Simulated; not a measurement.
input.yaml

```yaml
crystal:
  lattice:
    - [2.1540983456, 1.2436692597, 3.7580152782]
    - [-2.1540983456, 1.2436692597, 3.7580152782]
    - [0.0, -2.4873385193, 3.7580152782]
  atoms:
    - { symbol: Sb, position: [0.233, 0.233, 0.233] }
    - { symbol: Sb, position: [0.767, 0.767, 0.767] }
hamiltonian:
  xc: pbesol
  pseudopotentials:
    kind: paw
    paw:
      Sb: "pseudopotentials/Sb.paw"
basis:
  ecutwfc: 420
  fft_grid_basis: typed
kpoints:
  mp_grid: { grid: [9, 9, 9], shift: [0, 0, 0] }
magnetization:
  spin_polarized: false
scf:
  occupations: { method: fermi_dirac, width: 0.1 }
relax:
  max_steps: 60
  f_tol: 0.01
  cell: {}
```

and its output:

```
Warning: the record states the generating functional pbe (its physics header spells it `PBE`), which answers neither for hamiltonian.xc's functional nor for the pbesol family's — results may be inconsistent (PPs are generated against a specific XC)
Engine: dft, x86_64-unknown-linux-gnu
Pseudopotentials: kind: paw
Pseudopotential: Sb, paw, valence charge 15, recommended cutoff 420 eV (normal) 
Functional definition: PBEsol
  exchange = pbesol_x
  correlation = pbesol_c
Crystal: 2 atoms, lattice volume = 60.406 Å³
Basis set: ecut = 420 eV, 1195 PW (Γ), exchange–correlation on 64×64×64 points (8 copies of the dense FFT grid, shifted against one another)
Bands: 19, of which v1, the nominal top of the filled ones, is band 15 counted from 1 (14 counted from 0)
Symmetry: 12 space group operations
Space group: R-3m (ITA 166), of the structure as read, at distance tolerance 3.9e-5 Å
k-points: 85 of 729
Non-local potential: Sb, projectors of the file, l = 0: 2, l = 1: 2, l = 2: 2, l = 3: 2
PAW form: soft (Blöchl's): semilocal exchange-correlation on the pseudo side does not see the compensation charge
PAW frozen core: Sb, regenerated for the run's functional, and the local potential with it (the file was generated under x = pbe(κ = 0.804, μ = 0.2195149727645171), c = pbe(β = 0.06672455060314922))
PAW one-centre angular grid: Sb, 590 points (default); XC on 64 Gauss nodes
Initial density: superposition of atomic densities (neutral atoms: chi_scale 0, normalization atom), corrected by the library's trained network
Initial wavefunctions: pseudopotential atomic-orbital guess
Functional: x = pbesol(κ = 0.804, μ = 0.12345679012345678), c = pbesol(β = 0.046)
SCF iter   1: F=—  HF=-12816.177040 eV  |F-HF|=—  |Δ(HF+E_count)|=         —  Δρ=2.47e-3  dr2=2.75e-3  ethr=1.77e-3  ⟨swp⟩=6.0  Hψ=8168  notcnv=0
SCF iter   2: F=—  HF=-12816.174618 eV  |F-HF|=—  |Δ(HF+E_count)|=   2.42e-3  Δρ=1.72e-3  dr2=1.17e-3  ethr=9.18e-6  ⟨swp⟩=2.6  Hψ=3596  notcnv=0
SCF iter   3: F=—  HF=-12816.174436 eV  |F-HF|=—  |Δ(HF+E_count)|=   1.82e-4  Δρ=9.08e-4  dr2=2.48e-4  ethr=3.90e-6  ⟨swp⟩=2.0  Hψ=2891  notcnv=0
SCF iter   4: F=—  HF=-12816.174252 eV  |F-HF|=—  |Δ(HF+E_count)|=   1.84e-4  Δρ=3.15e-4  dr2=4.03e-5  ethr=8.28e-7  ⟨swp⟩=2.0  Hψ=2870  notcnv=0
SCF iter   5: F=—  HF=-12816.174231 eV  |F-HF|=—  |Δ(HF+E_count)|=   2.06e-5  Δρ=5.22e-5  dr2=3.20e-6  ethr=1.34e-7  ⟨swp⟩=2.0  Hψ=2891  notcnv=0
SCF iter   6: F=—  HF=-12816.174231 eV  |F-HF|=—  |Δ(HF+E_count)|=   3.23e-7  Δρ=1.83e-5  dr2=3.84e-7  ethr=1.07e-8  ⟨swp⟩=2.1  Hψ=2129  notcnv=0
SCF iter   7: F=—  HF=-12816.174231 eV  |F-HF|=—  |Δ(HF+E_count)|=   7.17e-8  Δρ=1.70e-5  dr2=1.05e-7  ethr=3.33e-10  ⟨swp⟩=5.0  Hψ=5216  notcnv=0
SCF iter   8: F=-12816.174231 eV  HF=-12816.174231 eV  |F-HF|=2.18e-9  |Δ(HF+E_count)|=   5.59e-8  Δρ=2.39e-6  dr2=3.70e-9  ethr=3.33e-10  ⟨swp⟩=4.2  Hψ=5027  notcnv=0
SCF 1 converged in 8 iterations: F = -12816.174231 eV  dr2 = 3.70e-9
...
eigensolver tolerance schedule: the retry pair's looser diagonalisation over-reported the residual by 733.39 of it (diagonalisation noise at 0.14 of the residual, at the tolerance the schedule requests for it); recorded, not acted on — ethr = c·dr2/N_el stays at c = 1.0e-1
SCF iter   2: F=—  HF=-12816.180355 eV  |F-HF|=—  |Δ(HF+E_count)|=   8.35e-7  Δρ=1.37e-5  dr2=9.63e-8  ethr=7.11e-10  ⟨swp⟩=2.4  Hψ=2926  notcnv=0
SCF iter   3: F=—  HF=-12816.180355 eV  |F-HF|=—  |Δ(HF+E_count)|=   3.00e-8  Δρ=3.24e-6  dr2=6.45e-9  ethr=3.21e-10  ⟨swp⟩=2.9  Hψ=2853  notcnv=0
SCF iter   4: F=—  HF=-12816.180355 eV  |F-HF|=—  |Δ(HF+E_count)|=  1.91e-10  Δρ=1.12e-6  dr2=7.63e-10  ethr=2.15e-11  ⟨swp⟩=2.9  Hψ=2955  notcnv=0
SCF iter   5: F=—  HF=-12816.180355 eV  |F-HF|=—  |Δ(HF+E_count)|=  1.35e-10  Δρ=2.97e-7  dr2=5.52e-11  ethr=2.54e-12  ⟨swp⟩=2.0  Hψ=2043  notcnv=0
SCF iter   6: F=-12816.180355 eV  HF=-12816.180355 eV  |F-HF|=0.00e0  |Δ(HF+E_count)|=  9.09e-12  Δρ=8.47e-8  dr2=8.59e-12  ethr=1.00e-12  ⟨swp⟩=6.0  Hψ=6526  notcnv=0
SCF 5 converged in 6 iterations: F = -12816.180355 eV  dr2 = 8.59e-12
relax step   5: F+E_penalty+E_count = -12816.18035478 eV  Δ(F+E_penalty+E_count) = +1.715e-4 eV  max|allowed force component| = 6.665e-3 eV/Å  Δτ_max = 0.0000 Å  P = +0.012 GPa  Ω = 59.678 Å³  stress off target by 2.45e-2 GPa  SCF on the basis re-selected at this cell (its energy is not comparable with the rows above)  (6 SCF iters)
basis re-selected at this cell: Δ(F+E_penalty+E_count) = +1.715e-4 eV, ΔP = +0.001 GPa vs the last step (what re-selecting the basis moved, of the pressure what is left beyond the Pulay correction that the steps carried, after the strain that the cell walked since its last selection, with what the two solves' SCF thresholds leave and, on support functions, any second-order correction that the steps lacked; it is no measure of the basis error at this ecutwfc). The dense FFT grid was sized anew with the basis: this SCF ran on 30×30×30 points, the steps before it on 32×32×32, so part of this shift can come from that change (see relax.cell in the input reference). This SCF's stress stands 2.45e-2 GPa from its target on what of the cell is left free (relax.cell.stress_tol is 5.00e-2 GPa) and its largest allowed force component is 6.67e-3 eV/Å (relax.f_tol is 1.00e-2 eV/Å): within both
SCF converged after 6 iterations
Free energy (F): -12816.180355 eV
Harris-Foulkes:  -12816.180355 eV  (|F-HF|=0.00e0)
Internal energy: -12816.168804 eV  (E = F + TS)
E sigma→0 (E₀):  -12816.174579 eV
Entropy (-TS):   -0.011551 eV (-5.776 meV/atom)
Fermi energy:    10.036788 eV
--- Per-component energies (eV) ---
  E_band       = -336.653119
  E_kinetic    = 414.940859
  E_local      = -3169.862386  (includes V_loc(G=0)·N_el)
  E_nonlocal   = 728.108603
  E_hartree    = 1435.680243
  E_xc         = -275.140252
  E_vxc        = -193.451861  (∫ρ·V_xc dr)
  E_paw        = -8999.095972  (= ΣΔE_a)
  E_vpaw       = -987.748751  (= ΣTr[D̂ρ^β])
  E_aug_tail   = -0.000004  (compensation charges beyond the density's cutoff)
  E_ewald      = -2951.463609
  E_core_change = 0.663714  (= ΣΔE_core)
  E_smearing   = -0.011551  (= −TS)
  E_closure    = 0.000000  (closes the sum)
  Σ components = -12816.180355   (vs F -12816.180355, Δ=0.00e0)
--- Forces (eV/Å), atoms counted from 1 ---
  atom   1  Sb     0.00000000     0.00000000     0.00666543
  atom   2  Sb    -0.00000000    -0.00000000    -0.00666543
  max |Σ_I F_I| component: 9.25e-18 eV/Å
--- Stress (GPa, compression-positive) ---
        0.024523       0.000000      -0.000000
        0.000000       0.024523      -0.000000
       -0.000000      -0.000000      -0.014317
  P = ⅓ Tr σ = 0.0116 GPa (0.116 kbar)
--- Relaxed structure (4 steps of the walk, 4 accepted, 1 SCFs on fresh bases) ---
  F+E_penalty+E_count = -12816.18035478 eV   max|allowed force component| = 6.665e-3 eV/Å   (the final SCF, on the basis selected at the relaxed cell)
  cell:  # Å, volume = 59.6776 Å³
    - [2.1586665081465704, 1.2463066895854475, 3.6970032305874843]
    - [-2.1586665081465704, 1.2463066895854475, 3.6970032305874843]
    - [2.9021746531515537e-33, -2.4926133791217073, 3.697003230604066]
  atoms:
    - { symbol: Sb, position: [0.23558509299990482, 0.23558509299990482, 0.23558509299990477] }
    - { symbol: Sb, position: [0.7644149070000952, 0.7644149070000952, 0.7644149070000952] }
```

Cost: a run of the PBEsol relaxation behind this (2 atoms in its input) took 7.5 s (wall time) on 4 threads (processor not recorded). The program was a development build.
